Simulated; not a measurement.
Starting structure, 1 COS a cell, upright, over a bridge Se-Se site (PtSe2, P-3m1 (No. 164), (0 0 1) face):

```yaml
crystal:
  lattice:
    - [7.54340, 0.00000, 0.00000]
    - [-3.77170, 6.53278, 0.00000]
    - [0.00000, 0.00000, 23.40971]
  atoms:
    - { symbol: Se, position: [0.33333, 0.16667, 0.34174] }
    - { symbol: Se, position: [0.33333, 0.66667, 0.34174] }
    - { symbol: Se, position: [0.83333, 0.16667, 0.34174] }
    - { symbol: Se, position: [0.83333, 0.66667, 0.34174] }
    - { symbol: Pt, position: [0.00000, 0.00000, 0.39674] }
    - { symbol: Pt, position: [0.00000, 0.50000, 0.39674] }
    - { symbol: Pt, position: [0.50000, 0.00000, 0.39674] }
    - { symbol: Pt, position: [0.50000, 0.50000, 0.39674] }
    - { symbol: Se, position: [0.16667, 0.33333, 0.45174] }
    - { symbol: Se, position: [0.16667, 0.83333, 0.45174] }
    - { symbol: Se, position: [0.66667, 0.33333, 0.45174] }
    - { symbol: Se, position: [0.66667, 0.83333, 0.45174] }
    - { symbol: O, position: [0.41667, 0.83333, 0.65973] }
    - { symbol: C, position: [0.41667, 0.83333, 0.60687] }
    - { symbol: S, position: [0.41667, 0.83333, 0.53803] }
```

Level of theory: DFT PBE+D3(BJ), scalar-relativistic, plane waves, PAW. Settings: cutoff 420 eV, Γ-centred mesh 3×3×1 on the computed 15-atom cell, Gaussian smearing of 0.10 eV; no spin polarisation. A dipole correction removes the field between periodic images along c.

Atoms 1, 2, 3, 4 (counted from 1) are held. The cell is fixed. Force threshold 0.04 eV/Å.

(1) Where does it end?

The end is the local minimum or symmetric point that this start leads to.

Spin–orbit coupling is left out, which can shift energies with elements as heavy as these.

## Answers

(1) The energy falls by 0.896 eV in 33 steps, to:

```xyz
15
Lattice="7.5434 0.0000 0.0000 -3.7717 6.5328 0.0000 0.0000 0.0000 23.4097" Properties=species:S:1:pos:R:3 pbc="T T T"
Se    1.8859    1.0888    8.0000
Se    0.0000    4.3552    8.0000
Se    5.6576    1.0888    8.0000
Se    3.7717    4.3552    8.0000
Pt    0.0000    0.0010    9.2863
Pt   -1.8853    3.2666    9.2871
Pt    3.7717    0.0001    9.2911
Pt    1.8853    3.2666    9.2871
Se    0.0000    2.1758   10.5765
Se   -1.8894    5.4424   10.5727
Se    3.7717    2.1824   10.5722
Se    1.8894    5.4424   10.5727
O     0.0000    4.1533   13.6212
C     0.0000    5.3205   13.6792
S     0.0000    6.8859   13.7392
```

Cost: 1 run of about 38 core-minutes, on Arm Neoverse V2 (shared hosts).